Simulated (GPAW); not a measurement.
Crystal: Rh.

```
CELL_PARAMETERS angstrom
2.73098 0.00000 0.00000
-1.36549 2.36510 0.00000
0.00000 0.00000 4.42849
ATOMIC_POSITIONS crystal
Rh 0.33333 0.66667 0.25000
Rh 0.66667 0.33333 0.75000
```

This isn't the form of Rh at room conditions, which is fcc.

* Program: GPAW 26.7.0
* Task: relaxation of cell and atoms
* Functional: PBEsol
* Dispersion: D4
* Potentials or basis: PAW data sets generated in the run's folder for this functional
* Cutoff: 600 eV
* Basis: pw
* k mesh: 8 × 8 × 5
* Occupations: fermi-dirac, width 0.05 eV
* Spin: no spin polarisation

At the start: pressure -15.9 GPa; volume 14.30 Å³/atom.

Question: Where does the relaxation end?

Answer: Over 6 steps the energy falls by 46.6 meV/atom and the volume is 13.45 Å³/atom (-5.9 %); space group P6_3/mmc (No. 194, to 0.05 Å).

Step by step:
| step | energy change (eV) | largest force (eV/Å) | pressure (GPa) | volume (Å³) |
| --- | --- | --- | --- | --- |
| 1 | 0.0000 | 0.0000 | -15.93 | 28.60 |
| 2 | -0.0679 | 0.0000 | -8.69 | 27.75 |
| 3 | -0.0927 | 0.0000 | 1.07 | 26.81 |
| 4 | -0.0930 | 0.0000 | 0.01 | 26.90 |
| 5 | -0.0931 | 0.0000 | -0.07 | 26.91 |
| 6 | -0.0932 | 0.0000 | -0.05 | 26.91 |

Final structure:
```yaml
crystal:
  lattice:
    - [2.68303, 0.00000, 0.00000]
    - [-1.34152, 2.32357, 0.00000]
    - [0.00000, 0.00000, 4.31585]
  atoms:
    - { symbol: Rh, position: [0.33333, 0.66667, 0.25000] }
    - { symbol: Rh, position: [0.66667, 0.33333, 0.75000] }
```

Caveat: the real-space grid changes only in steps as the cell moves; pairwise dispersion overbinds metals, which lowers pressure and volume.

Timing: the PBEsol+D4 cell relaxation behind this (2 atoms in its input) took 63 s of wall time on one thread of Intel Xeon Platinum 8488C (Sapphire Rapids). The host was shared with other jobs.
